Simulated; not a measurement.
Runs of the program on TaP. The structure is tetragonal, space group I4_1md (No. 109). Conventional cell: a = 3.325 Å, b = 3.325 Å, c = 11.401 Å, α = 90.00°, β = 90.00°, γ = 90.00°. Around Ta (site symmetry 2mm) lie 6 P at 2.53 to 2.54 Å. Around P (site symmetry 2mm) lie 6 Ta at 2.53 to 2.54 Å. The cell is a database's computed one.

```csv
task,level,cell,smearing,gap on the mesh (eV),pressure (GPa),relaxed volume (Å³/atom),largest force (eV/Å)
single point,PBE,as given,gaussian 0.029 eV,none,1.7,-,0.01
relaxation of cell and atoms,BLYP+D3(BJ),relaxed,fermi-dirac 0.05 eV,none,0.0,15.43,-
relaxation of cell and atoms,BLYP+D4,relaxed,fermi-dirac 0.05 eV,none,0.0,(a),0.01
single point,PBE,as given,gaussian 0.03 eV,none,1.7,-,0.01
```

Alike in all rows: potentials or basis built-in PAW; no spin polarisation; k mesh 11 × 11 × 11; cutoff (eV) 420.

Task: Estimate the missing entries.

Result: (a) 15.95.

Caveats: the plane-wave basis is chosen anew once the cell has moved, so the energies of steps on either side of that aren't comparable (some runs); pairwise dispersion overbinds metals, which lowers pressure and volume (some runs); the PAW data sets come from PBE, with cores solved anew for the run's functional, which leaves a small shift of forces and pressure (some runs).

A k mesh can miss the band edges, and the runs leave out spin-orbit coupling on Ta.

A gap of «none» marks a metal or a gap under the smearing width.

Wall time of the runs with 4 atoms in the input: PBE single point (2 runs), 3.8 to 3.9 s each; BLYP+D3(BJ) cell relaxation, 35 s; BLYP+D4 cell relaxation, 36 s. They ran on 2 threads of Intel Xeon 6975P-C (Granite Rapids). Each time covers all that its run computed. The hosts were shared, so the times are rough. The program was a development build.
